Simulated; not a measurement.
Crystal: YCo5.

```
Y Co
1.0
     4.94200    0.00000    0.00000
    -2.47100    4.27990    0.00000
     0.00000    0.00000    3.97600
Y Co
1 5
Cartesian
  0.0000 0.0000 0.0000
  -1.2355 2.1399 1.9880
  1.2355 2.1399 1.9880
  2.4710 0.0000 1.9880
  2.4710 1.4266 0.0000
  0.0000 2.8533 0.0000
```

Base run:

* Program: an electronic-structure code
* Functional: PBE
* Potentials or basis: built-in PAW
* Cutoff: 420 eV (not typed: the program's choice for these potentials)
* k mesh: 5 × 5 × 6
* Occupations: fermi-dirac, width 0.05 eV
* Spin: collinear spin, ferromagnetic start
* Starting moments: [0.0, 3.0, 3.0, 3.0, 3.0, 3.0] μB
* Fixed moment: 15 μB

Its results: pressure 16.6 GPa; site moments Y +0.52; Co +2.56, +2.51 μB.

The run is repeated on the same cell with these changes: fixed moment from 15 μB to 5 μB; moments at the start from [0.0, 3.0, 3.0, 3.0, 3.0, 3.0] to [0.0, 1.0, 1.0, 1.0, 1.0, 1.0]. What comes out?

Pressure -5.8 GPa; site moments Y -0.16; Co +1.10, +1.19 μB.

Caveats: the total moment is fixed, so each spin has its own Fermi level; the thresholds are loose for stress.

Run times: of two timed runs behind this (PBE single point; inputs of 6 atoms), the shorter took 12 s of wall time and the longer 20 s, on 2 threads of Arm Neoverse V1. The hosts were shared, and the program was a development build.
